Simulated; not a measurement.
## GdSF

Computed with an electronic-structure code (plane waves, PAW, 500 eV cutoff): r²SCAN, scalar-relativistic, collinear spin, 6×6×4 k-mesh, Gaussian smearing of 0.05 eV; PAW files: the program's generated set soft_2.

```
CELL_PARAMETERS angstrom
3.83505 0.00000 0.00000
0.00000 3.83505 0.00000
0.00000 0.00000 6.86123
ATOMIC_POSITIONS crystal
Gd 0.50000 0.00000 0.22863
Gd 0.00000 0.50000 0.77137
S 0.50000 0.00000 0.64662
S 0.00000 0.50000 0.35338
F 0.00000 0.00000 0.00000
F 0.50000 0.50000 0.00000
```

The chain of runs began from a cell as deposited in COD, expanded in volume.

Magnetic state: ferromagnetic, site spin moments Gd 6.92 μB.

Cell and atoms are those of this level's equilibrium.

The cell has space group P4/nmm (read at 0.01 Å). In it the stress is 0.02, 0.02, -0.02, 0.00, 0.00, 0.00 GPa and the largest force component 0.006 eV/Å. Each change below starts from this cell, without further relaxation. Stress is in GPa, positive in compression, in the order xx, yy, zz, yz, xz, xy; energies are counted from the cell above.

**Question.** One atom was moved along a Cartesian axis, and these forces appeared. Which atom, and about how far?
```
atom  Fx (eV/Å)     Fy      Fz
 Gd1      0.036  0.000   0.003
 Gd2      0.059  0.000  -0.013
  S3      0.003  0.000  -0.006
  S4      0.031  0.000   0.007
  F5      0.111  0.000   0.000
  F6     -0.240  0.000   0.008
```

**Answer.** Atom 6 (F) is moved by 0.05 Å along x; the energy changes by 6.0 meV per cell.

**Question.** What stress follows from an engineering strain of 1 % in yy, atoms carried along?

**Answer.** -0.68, -1.86, -0.77, 0.00, 0.00, 0.00 GPa; the energy changes by 5.8 meV per cell.
```
atom  Fx (eV/Å)     Fy      Fz
 Gd1      0.000  0.000   0.012
 Gd2      0.000  0.000  -0.012
  S3      0.000  0.000   0.019
  S4      0.000  0.000  -0.019
  F5      0.000  0.000   0.027
  F6      0.000  0.000  -0.027
```
The change of the stress over the strain gives a clamped-atom stiffness of about 187 GPa for this component, a secant value that lies under the elastic constant in tension and over it in compression, by several per cent for each per cent of strain.
In a harmonic crystal the energy would rise by V(½Cε² − σ₀ε), with σ₀ the stress of the unstrained cell, = 5.8 meV, which matches.

**Question.** All atoms and the cell are disturbed at random:
```xyz
6
Lattice="3.8453 0.0296 -0.0167 0.0296 3.7729 -0.0131 -0.0299 -0.0235 6.8733" Properties=species:S:1:pos:R:3 pbc="T T T"
Gd    1.7110    0.0527    1.3392
Gd    0.0236    1.6968    5.1742
S     1.8204    0.1675    4.2240
S     0.2339    1.9147    2.6295
F    -0.0558    0.0044    0.1719
F     2.0194    1.8208    0.1631
```
Give the energy change, the stress and the forces.

**Answer.** 1919.1 meV per cell; stress 9.02, 12.20, 9.67, -1.03, 2.37, -2.36 GPa. The gap on the mesh goes from 1.44 eV to 1.52 eV.
```
atom  Fx (eV/Å)      Fy      Fz
 Gd1      2.122  -1.067   3.502
 Gd2     -0.765   1.366   0.707
  S3      1.451  -1.604   1.715
  S4     -1.677   0.417  -2.168
  F5     -0.825  -0.294  -1.906
  F6     -0.306   1.181  -1.850
```

Semilocal functionals without a U place occupied f levels too high and empty ones too low, so gaps that touch them come out too small. These numbers lack spin–orbit coupling. The run wasn't fully tested for a lower electronic state. Site moments are of spin, integrated over atomic spheres.

Run times: 4 timed runs behind this (inputs of 6 atoms) took 23 to 83 s of wall time each, on 4 threads of Intel Xeon Platinum 8488C (Sapphire Rapids). Launch command: `dft run input.yaml --threads 4 --pin off --max-ram 8192MiB --backend cpu --events-out ev --progress --plain --runs-dir out`. The hosts were shared, and the program was a development build.
